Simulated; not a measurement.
Crystal: YC2.

```xyz
3
Lattice="-1.8385 1.8385 3.0941 1.8385 -1.8385 3.0941 1.8385 1.8385 -3.0941" Properties=species:S:1:pos:R:3 pbc="T T T"
Y     0.0000    0.0000    0.0000
C     0.0000    0.0000    3.7432
C     0.0000    0.0000    2.4450
```

Base run:

- Program: an electronic-structure code
- Functional: PBEsol
- Potentials or basis: built-in PAW
- Cutoff: 420 eV (not typed: the program's choice for these potentials)
- k mesh: 10 × 10 × 10
- Occupations: fermi-dirac, width 0.05 eV
- Spin: no spin polarisation
- Hubbard terms: Y d U = 5 eV

Its results: band gap on the k mesh none (metal or under the smearing width); pressure 2.2 GPa; largest force 0.427 eV/Å.

**Question.** The run is repeated on the same cell with these changes: hubbard terms from Y d U = 5 eV to Y d U = 2 eV. What comes out?

**Answer.** Band gap on the k mesh none (metal or under the smearing width); pressure -1.4 GPa; largest force 0.282 eV/Å.

Caveats: U without spin polarisation on a metal has little footing; the PAW data sets come from PBE, with cores solved anew for the run's functional, which leaves a small shift of forces and pressure; the U is typed as a test and isn't derived for this compound.

Of two timed runs behind this (inputs of 3 atoms), the shorter took 6.5 s of wall time and the longer 6.6 s, on 2 threads of Arm Neoverse V2. Launch command: `dft run input.yaml --threads 2 --pin off --max-ram 5632MiB --backend cpu --events-out ev --progress --plain --runs-dir out`. The hosts were shared, and the program was a development build.
